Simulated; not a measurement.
**MoS2: the effect of functional**

Slab: MoS2, a slab with vacuum.

```
CELL_PARAMETERS angstrom
3.16276 0.00000 0.00000
-1.58138 2.73903 0.00000
0.00000 0.00000 17.21826
ATOMIC_POSITIONS crystal
Mo 0.00000 0.00000 0.00000
S 0.33333 0.66667 0.91051
S 0.33333 0.66667 0.08949
```

The cell isn't the ideal one: volume scaled by 0.98.

Alike in all runs:

| Item | Value |
| --- | --- |
| Program | unnamed code |
| Task | single point |
| Potentials or basis | all-electron LAPW, scalar-relativistic |
| Cutoff | 245 eV (chosen from the basis error) |
| Basis error allowed | 0.002 eV/atom |
| k mesh | 10 × 10 × 2 |
| Occupations | fermi-dirac, width 0.05 eV |
| Spin | no spin polarisation |

| functional | gap on the mesh (eV) | largest force (eV/Å) |
| --- | --- | --- |
| LDA | 1.79 | 0.05 |
| PBEsol | ? | ? |
| r2SCAN | 1.87 | 0.37 |

Task: What does the run with functional PBEsol give?

Result: gap on the mesh 1.79 eV; largest force 0.19 eV/Å.

A k mesh can miss the band edges.

Run times: 3 timed runs behind this (inputs of 3 atoms) took 27 to 32 s of wall time each, on 2 threads of Arm Neoverse V1 or Arm Neoverse V2. The hosts were shared, so the times are rough. The program was a development build.
